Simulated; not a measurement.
Wanted: the native input for a run.

| Item | Value |
| --- | --- |
| Task | relaxation of cell and atoms |
| Functional | revPBE |
| Dispersion | D3(BJ) |
| Potentials or basis | built-in PAW |
| Cutoff | 420 eV (not typed: the program's choice for these potentials) |
| k mesh | 8 × 8 × 6 |
| Occupations | fermi-dirac, width 0.05 eV |
| Spin | no spin polarisation |

The system is P.

```xyz
4
Lattice="1.6477 -5.4650 0.0000 1.6477 5.4650 0.0000 0.0000 0.0000 4.5436" Properties=species:S:1:pos:R:3 pbc="T T T"
P     1.6477   -4.4173    2.6754
P     1.6477    4.4173    1.8683
P     1.6477   -1.0477    0.4035
P     1.6477    1.0477    4.1401
```

These files were run (other wordings do the same):

input.yaml

```yaml
crystal:
  lattice:
    - [1.6477431241, -5.4650377251, 0.0]
    - [1.6477431241, 5.4650377251, 0.0]
    - [0.0, 0.0, 4.54363559]
  atoms:
    - { symbol: P, position: [0.90414313, 0.09585687, 0.58881517] }
    - { symbol: P, position: [0.09585687, 0.90414313, 0.41118483] }
    - { symbol: P, position: [0.59585687, 0.40414313, 0.08881517] }
    - { symbol: P, position: [0.40414313, 0.59585687, 0.91118483] }
hamiltonian:
  xc: revpbe
  pseudopotentials: { kind: paw }
  dispersion: d3bj
kpoints:
  mp_grid: { grid: [8, 8, 6] }
scf:
  occupations: { method: fermi_dirac, width: 0.05 }
output:
  forces: true
  stress: true
  write_density: true
  write_potential: true
  elf: true
  volumetric_format: npy
relax:
  f_tol: 0.01
  max_steps: 40
  cell: { stress_tol: 0.05 }
```

Potentials or basis: built-in PAW.

Run with:

```sh
$ dft run input.yaml --threads 2 --pin off --max-ram 5632MiB --backend cpu --events-out ev --progress --plain --runs-dir out
```

Results of the run:

The relaxed volume is 15.75 Å³/atom. The relaxed cell is a = 5.226 Å, b = 5.226 Å, c = 3.803 Å, α = 90.00°, β = 90.00°, γ = 142.65° and the space group after relaxing (to 0.05 Å) is Cmce (No. 64). The energy gained by relaxing is 90.3 meV/atom, the ionic steps are 8 and the pressure after relaxing is 0.0 GPa. The band gap on the k mesh is none (metal or under the smearing width).

Caveat: the volume moved by over 15 %; the plane-wave basis is chosen anew once the cell has moved, so the energies of steps on either side of that aren't comparable; pairwise dispersion overbinds metals, which lowers pressure and volume; the PAW data sets come from PBE, with cores solved anew for the run's functional, which leaves a small shift of forces and pressure.

Wall time 54 s on 2 threads of Intel(R) Xeon(R) Processor @ 2.50GHz (Skylake/Cascade Lake), with other jobs on the host, peak memory 0.45 GiB.
